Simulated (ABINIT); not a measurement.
# Mo2N (R-3m) in ABINIT: relaxation of cell and atoms with LDA

Aim: the relaxation of cell and atoms of Mo2N with LDA.

Program: ABINIT 10.8.3 (patched build). These are calculated values, not measurements. Logs are shortened: lines on timing, memory, paths and dates and some standing lists are left out, and cuts for length are marked. The log counts tension as positive stress, the text compression.

### 1 The structure

Symmetry: R-3m, No. 166, trigonal system. The conventional cell has a = 2.882 Å, b = 2.882 Å, c = 15.006 Å, α = 90.00°, β = 90.00°, γ = 120.00°. Around Mo (site symmetry 3m) lie 3 N at 2.15 Å. N (site symmetry -3m) is surrounded by 6 Mo at 2.15 Å.

The cell comes from a database or a generator and needn't be the stable form of this composition.

### 2 Relaxation of cell and atoms, LDA

run.abi reads:

```
pp_dirpath "./"
pseudos "Mo.LDA_PW-JTH.xml, N.LDA_PW-JTH.xml"

acell 9.9617008428 9.9617008428 9.9617008428
rprim
     0.2733149574     0.1577984642     0.9488933443
    -0.2733149574     0.1577984642     0.9488933443
     0.0000000000    -0.3155969284     0.9488933443
ntypat 2
znucl 42 7
natom 3
typat 1 1 2
xred
     0.7571085200     0.7571085200     0.7571085200
     0.2428914800     0.2428914800     0.2428914800
     0.0000000000     0.0000000000     0.0000000000
chkprim 0
chksymtnons 0
tolsym 1.0e-6

ecut 26.0
pawecutdg 48.0

kptopt 1
ngkpt 8 8 8
nshiftk 1
shiftk 0.0 0.0 0.0

ixc 7

nband 21
occopt 3
tsmear 0.05 eV

nstep 100
tolvrs 1.0e-9

iomode 3
prtwf 0
prtden 0
prteig 0
prtebands 0

ionmov 22
ntime 60
tolmxf 5.0e-5
optcell 2
dilatmx 1.08
ecutsm 0.5
```

Potentials or basis: JTH PAW LDA v2.0.

The run is started by

```sh
abinit run.abi > log 2>&1
```

run.abo:

```text
.Version 10.8.3 of ABINIT
 Symmetries : space group R-3 m (#166); Bravais hR (rhombohedral)
================================================================================
 Values of the parameters that define the memory need of the present run
     intxc =       0    ionmov =      22      iscf =      17    lmnmax =      18
     lnmax =       6     mgfft =      50  mpssoang =       3    mqgrid =    3001
     natom =       3  nloc_mem =       2    nspden =       1   nspinor =       1
    nsppol =       1      nsym =      12    n1xccc =       1    ntypat =       2
    occopt =       3   xclevel =       1
       mpw =        1961          nfft =      125000          nkpt =          65
 PAW method is used; the additional fine FFT grid is defined by:
   mgfftf=        72    nfftf =    373248
================================================================================
================================================================================

--------------------------------------------------------------------------------
------------- Echo of variables that govern the present computation ------------
--------------------------------------------------------------------------------
 -outvars: echo values of preprocessed input variables --------
            acell      9.9617008428E+00  9.9617008428E+00  9.9617008428E+00 Bohr
              amu      9.59400000E+01  1.40067400E+01
          chkprim           0
      chksymtnons           0
          dilatmx      1.08000000E+00
             ecut      2.60000000E+01 Hartree
           ecutsm      5.00000000E-01 Hartree
           ionmov          22
                       outvar_i_n : Printing only first  50 k-points.
              ixc           7
                       outvar_i_n : Printing only first  50 k-points.
         kptrlatt        8    0    0      0    8    0      0    0    8
          kptrlen      4.35629095E+01
            natom           3
            nband          21
            ngfft          50      50      50
          ngfftdg          72      72      72
             nkpt          65
            nstep         100
             nsym          12
            ntime          60
           ntypat           2
                       prtocc : prtvol=0, do not print more k-points.
           occopt           3
          optcell           2
        pawecutdg      4.80000000E+01 Hartree
           prtden           0
        prtebands           0
           prteig           0
            prtwf           0
            rprim      2.7331495740E-01  1.5779846420E-01  9.4889334430E-01
                      -2.7331495740E-01  1.5779846420E-01  9.4889334430E-01
                       0.0000000000E+00 -3.1559692840E-01  9.4889334430E-01
          spgroup         166
           tolsym      1.00000000E-06
           tolvrs      1.00000000E-09
           tsmear      1.83746611E-03 Hartree
            typat      1  1  2
           useylm           1
                       outvars : Printing only first  50 k-points.
           xangst     -7.6994306990E-17 -1.6085677586E-16  1.1361388657E+01
                      -2.9851150998E-18  9.7540218041E-18  3.6448995526E+00
                       0.0000000000E+00  0.0000000000E+00  0.0000000000E+00
            xcart     -1.4549815346E-16 -3.0397525187E-16  2.1469912972E+01
                      -5.6410499929E-18  1.8432429836E-17  6.8878619108E+00
                       0.0000000000E+00  0.0000000000E+00  0.0000000000E+00
             xred      7.5710852000E-01  7.5710852000E-01  7.5710852000E-01
                       2.4289148000E-01  2.4289148000E-01  2.4289148000E-01
                       0.0000000000E+00  0.0000000000E+00  0.0000000000E+00
            znucl       42.00000    7.00000

================================================================================

 chkinp: Checking input parameters for consistency.

================================================================================
== DATASET  1 ==================================================================

--- !DatasetInfo
iteration_state: {dtset: 1, }
dimensions: {natom: 3, nkpt: 65, mband: 21, nsppol: 1, nspinor: 1, nspden: 1, mpw: 1961, }
cutoff_energies: {ecut:  26.0, pawecutdg:  48.0, }
electrons: {nelect:   3.30000000E+01, charge:   0.00000000E+00, occopt:   3.00000000E+00, tsmear:   1.83746611E-03, }
meta: {optdriver: 0, ionmov: 22, optcell: 2, iscf: 17, paral_kgb: 0, }
...

 Exchange-correlation functional for the present dataset will be:
  LDA: Perdew-Wang 92 LSD fit to Ceperley-Alder data - ixc=7
  J.P.Perdew and Y.Wang, PRB 45, 13244 (1992)

 Real(R)+Recip(G) space primitive vectors, cartesian coordinates (Bohr,Bohr^-1):
 R(1)=  2.7226818  1.5719411  9.4525916  G(1)=  0.1836425  0.1060260  0.0352637
 R(2)= -2.7226818  1.5719411  9.4525916  G(2)= -0.1836425  0.1060260  0.0352637
 R(3)=  0.0000000 -3.1438822  9.4525916  G(3)=  0.0000000 -0.2120521  0.0352637
 Unit cell volume ucvol=  2.4273662E+02 bohr^3
 Angles (23,13,12)=  3.17232435E+01  3.17232435E+01  3.17232435E+01 degrees

 Coarse grid specifications (used for wave-functions):

 getcut: wavevector=  0.0000  0.0000  0.0000  ngfft=  50  50  50
         ecut(hartree)=     30.326   => boxcut(ratio)=   2.02526

 Fine grid specifications (used for densities):

 getcut: wavevector=  0.0000  0.0000  0.0000  ngfft=  72  72  72
         ecut(hartree)=     55.987   => boxcut(ratio)=   2.14639

--- Pseudopotential description ------------------------------------------------
- pspini: atom type   1  psp file is ./Mo.LDA_PW-JTH.xml
 Pseudopotential format is: paw10
 basis_size (lnmax)=  6 (lmn_size= 18), orbitals=   0   0   1   1   2   2
 Spheres core radius: rc_sph= 2.20740211
 Shapefunction is SIN type: shapef(r)=[sin(pi*r/rshp)/(pi*r/rshp)]**2
 Radius for shape functions =  1.91008465
 Compensation charge density is not taken into account in XC energy/potential

- pspini: atom type   2  psp file is ./N.LDA_PW-JTH.xml
 Pseudopotential format is: paw10
 basis_size (lnmax)=  4 (lmn_size=  8), orbitals=   0   0   1   1
 Spheres core radius: rc_sph= 1.20497474
 Shapefunction is SIN type: shapef(r)=[sin(pi*r/rshp)/(pi*r/rshp)]**2
 Radius for shape functions =  1.00243812
 Compensation charge density is not taken into account in XC energy/potential

   1.89184767E+03                                ecore*ucvol(ha*bohr**3)
--------------------------------------------------------------------------------

================================================================================

=== [ionmov=22] Limited-memory Broyden-Fletcher-Goldfarb-Shanno method
================================================================================

--- Iteration: ( 1/60) Internal Cycle: (1/1)
--------------------------------------------------------------------------------

---SELF-CONSISTENT-FIELD CONVERGENCE--------------------------------------------
[... 191 lines left out ...]
  2.69238459589618E+00  1.55444897092249E+00  9.30890473803334E+00
 -2.69238459589618E+00  1.55444897092249E+00  9.30890473803334E+00
  0.00000000000000E+00 -3.10889794184499E+00  9.30890473803334E+00
 Unitary Cell Volume (ucvol) [Bohr^3]=  2.33756342407923E+02
 Angles (23,13,12)= [degrees]
  3.18444374486509E+01  3.18444374486509E+01  3.18444374528482E+01
 Lengths [Bohr]
  9.81432391136550E+00  9.81432391136550E+00  9.81432391123238E+00
 Stress tensor in cartesian coordinates (strten) [Ha/bohr^3]
 -1.48193268829956E-04  0.00000000000000E+00  0.00000000000000E+00
  0.00000000000000E+00 -1.48193256402897E-04  0.00000000000000E+00
  0.00000000000000E+00  0.00000000000000E+00 -3.24414318044267E-05
 Total energy (etotal) [Ha]= -1.48191484049807E+02

 Difference of energy with previous step (new-old):
           Absolute (Ha)= 9.38810E-05
           Relative     = 6.33511E-07

--- Iteration: ( 3/60) Internal Cycle: (1/1)
--------------------------------------------------------------------------------

---SELF-CONSISTENT-FIELD CONVERGENCE--------------------------------------------
[... 728 lines left out ...]
 Difference of energy with previous step (new-old):
           Absolute (Ha)=-8.00551E-09
           Relative     =-5.40206E-11

 At Broyd/MD step   9, gradients are converged :
  max grad (force/stress) = 6.3796E-06 < tolmxf= 5.0000E-05 ha/bohr (free atoms)

================================================================================

 ----iterations are completed or convergence reached----

 Mean square residual over all n,k,spin=   19.327E-09; max=  26.165E-06
 reduced coordinates (array xred) for    3 atoms
       0.756733470284      0.756733470284      0.756733470284
       0.243266529716      0.243266529716      0.243266529716
      -0.000000000000      0.000000000000      0.000000000000
 rms dE/dt=  3.3591E-05; max dE/dt=  4.1140E-05; dE/dt below (all hartree)
    1      -0.000041140205     -0.000041140205     -0.000041140205
    2       0.000041140205      0.000041140205      0.000041140205
    3       0.000000000000      0.000000000000      0.000000000000

 cartesian coordinates (angstrom) at end:
    1     -0.00000000000000     0.00000000000000    11.13400562779587
    2     -0.00000000000000    -0.00000000000000     3.57924027054827
    3     -0.00000000000000    -0.00000000000000     0.00000000000000

 cartesian forces (hartree/bohr) at end:
    1     -0.00000000000000     0.00000000000000     0.00000443895097
    2      0.00000000000000    -0.00000000000000    -0.00000443895097
    3     -0.00000000000000    -0.00000000000000    -0.00000000000000
 frms,max,avg= 2.0925416E-06 4.4389510E-06   0.000E+00  0.000E+00  0.000E+00 h/b

 cartesian forces (eV/Angstrom) at end:
    1     -0.00000000000000     0.00000000000000     0.00022826003621
    2      0.00000000000000    -0.00000000000000    -0.00022826003621
    3     -0.00000000000000    -0.00000000000000    -0.00000000000000
 frms,max,avg= 1.0760281E-04 2.2826004E-04   0.000E+00  0.000E+00  0.000E+00 e/A
 length scales=  9.778324629266  9.778324629266  9.778324629131 bohr
              =  5.174466551108  5.174466551108  5.174466551037 angstroms
 Fermi (or HOMO) energy (hartree) =   0.53136   Average Vxc (hartree)=  -0.48907
 Eigenvalues (hartree) for nkpt=  65  k points:
 kpt#   1, nband= 21, wtk=  0.00195, kpt=  0.0000  0.0000  0.0000 (reduced coord)
  -1.72193   -1.71565   -0.79299   -0.75309   -0.75309   -0.75208   -0.74860   -0.74860
  -0.08777    0.23723    0.33250    0.33250    0.38636    0.46556    0.47336    0.47336
   0.51917    0.54884    0.54884    0.57018    0.57018
      occupation numbers for kpt#   1
   2.00000    2.00000    2.00000    2.00000    2.00000    2.00000    2.00000    2.00000
   2.00000    2.00000    2.00000    2.00000    2.00000    2.00000    2.00000    2.00000
   1.99738    0.00015    0.00015    0.00000    0.00000
 prteigrs : prtvol=0 or 1, do not print more k-points.

--- !EnergyTerms
iteration_state     : {dtset: 1, itime: 9, icycle: 1, }
comment             : Components of total free energy in Hartree
kinetic             :  2.53647295799075E+01
hartree             :  2.08152531767650E+01
xc                  : -1.04364719088274E+01
Ewald energy        : -1.32275112859231E+02
psp_core            :  8.08335941038722E+00
local_psp           : -7.74374733806053E+01
PAW spherical_terms :  1.76924352373623E+01
internal            : -1.48193280744241E+02
'-kT*entropy'       : -3.73890246250876E-04
total_energy        : -1.48193654634487E+02
total_energy_eV     : -4.03255477546254E+03
...

--- !EnergyTermsDC
iteration_state     : {dtset: 1, itime: 9, icycle: 1, }
comment             : '"Double-counting" decomposition of free energy'
band_energy         : -1.04491547080702E+01
Ewald energy        : -1.32275112859231E+02
psp_core            :  8.08335941038722E+00
xc_dc               : -1.79293302160138E+01
PAW spherical_terms :  4.37696009229442E+00
internal            : -1.48193278280633E+02
'-kT*entropy'       : -3.73890246250876E-04
total_energy_dc     : -1.48193652170879E+02
total_energy_dc_eV  : -4.03255470842435E+03
...

--- !EnergyTermsWithPAWCore
iteration_state     : {dtset: 1, itime: 9, icycle: 1, }
comment             : 'Components of total free energy, including PAW core contributions'
Total energy        : -8.14416886894226E+03
Total energy DC     : -8.14416886647865E+03
Total energy (eV)   : -2.21614124745282E+05
Total energy DC (eV): -2.21614124678244E+05
...

 rms coord change=  3.0623E-04   atom, delta coord (reduced):
     1       -0.000375049716     -0.000375049716     -0.000375049716
     2        0.000375049716      0.000375049716      0.000375049716
     3       -0.000000000000      0.000000000000      0.000000000000

 Cartesian components of stress tensor (hartree/bohr^3)
  sigma(1 1)=  5.37729080E-09  sigma(3 2)=  0.00000000E+00
  sigma(2 2)=  5.38974081E-09  sigma(3 1)=  0.00000000E+00
  sigma(3 3)= -6.37959590E-08  sigma(2 1)=  0.00000000E+00

-Cartesian components of stress tensor (GPa)         [Pressure=  5.2005E-04 GPa]
- sigma(1 1)=  1.58205357E-04  sigma(3 2)=  0.00000000E+00
- sigma(2 2)=  1.58571649E-04  sigma(3 1)=  0.00000000E+00
- sigma(3 3)= -1.87694191E-03  sigma(2 1)=  0.00000000E+00

== END DATASET(S) ==============================================================
================================================================================

 -outvars: echo values of variables after computation  --------
            acell      9.7783246293E+00  9.7783246293E+00  9.7783246291E+00 Bohr
           etotal     -1.4819365217E+02
            fcart     -1.3370333453E-21  2.0810996555E-21  4.4389509652E-06
                       1.3370333453E-21 -2.0810996555E-21 -4.4389509652E-06
                      -0.0000000000E+00 -0.0000000000E+00 -0.0000000000E+00
            rprim      2.7611774770E-01  1.5941665593E-01  9.4781080349E-01
                      -2.7611774770E-01  1.5941665593E-01  9.4781080349E-01
                       0.0000000000E+00 -3.1883331187E-01  9.4781080350E-01
           strten      5.3772908001E-09  5.3897408064E-09 -6.3795958974E-08
                       0.0000000000E+00  0.0000000000E+00  0.0000000000E+00
           xangst     -1.9368961898E-16  2.4508492174E-15  1.1134005628E+01
                      -3.9844875652E-17 -2.2158473281E-15  3.5792402705E+00
                      -9.7380330402E-23 -4.0751381696E-22  1.3242468776E-21
             xred      7.5673347028E-01  7.5673347028E-01  7.5673347028E-01
                       2.4326652972E-01  2.4326652972E-01  2.4326652972E-01
                      -2.6411235112E-23  4.1745901639E-23  2.5467649622E-22
 Calculation completed.
```

Run time: 21 min. Hardware: 1 thread of Arm Neoverse V2, shared host; peak memory 0.29 GiB.

What came out:

```
Free energy                                           : -4032.5547 eV
Relaxed volume                                        : 11.56 Å³/atom
Relaxed cell                                          : a = 5.174 Å, b = 5.174 Å, c = 5.174 Å, α = 32.06°, β = 32.06°, γ = 32.06°
Space group after relaxing (to 0.05 Å)                : R-3m (No. 166)
Energy gained by relaxing                             : 18.8 meV/atom
Ionic steps                                           : 9
Pressure after relaxing                               : 0.0 GPa
Band gap on the k mesh                                : none (metal or under the smearing width)
Valence electrons inside the program's atomic spheres : Mo 11.35; N 2.58
```

Step by step:
| step | energy change (eV) | largest force (eV/Å) | pressure (GPa) | volume (Å³) |
| --- | --- | --- | --- | --- |
| 1 | 0.0000 | 0.3609 | -12.24 | 35.97 |
| 2 | 0.0026 | 1.3977 | 3.22 | 34.64 |
| 3 | -0.0349 | 0.1033 | -7.62 | 35.47 |
| 4 | -0.0421 | 0.0755 | -6.12 | 35.30 |
| 5 | -0.0558 | 0.0251 | 0.37 | 34.64 |
| 6 | -0.0561 | 0.0416 | 0.19 | 34.66 |
| 7 | -0.0563 | 0.0462 | 0.09 | 34.68 |
| 8 | -0.0564 | 0.0004 | -0.03 | 34.68 |
| 9 | -0.0564 | 0.0002 | 0.00 | 34.68 |

Final structure:
```yaml
crystal:
  lattice:
    - [1.42876, 0.82490, 4.90442]
    - [-1.42876, 0.82490, 4.90442]
    - [0.00000, -1.64979, 4.90442]
  atoms:
    - { symbol: Mo, position: [0.75673, 0.75673, 0.75673] }
    - { symbol: Mo, position: [0.24327, 0.24327, 0.24327] }
    - { symbol: N, position: [0.00000, 0.00000, 0.00000] }
```
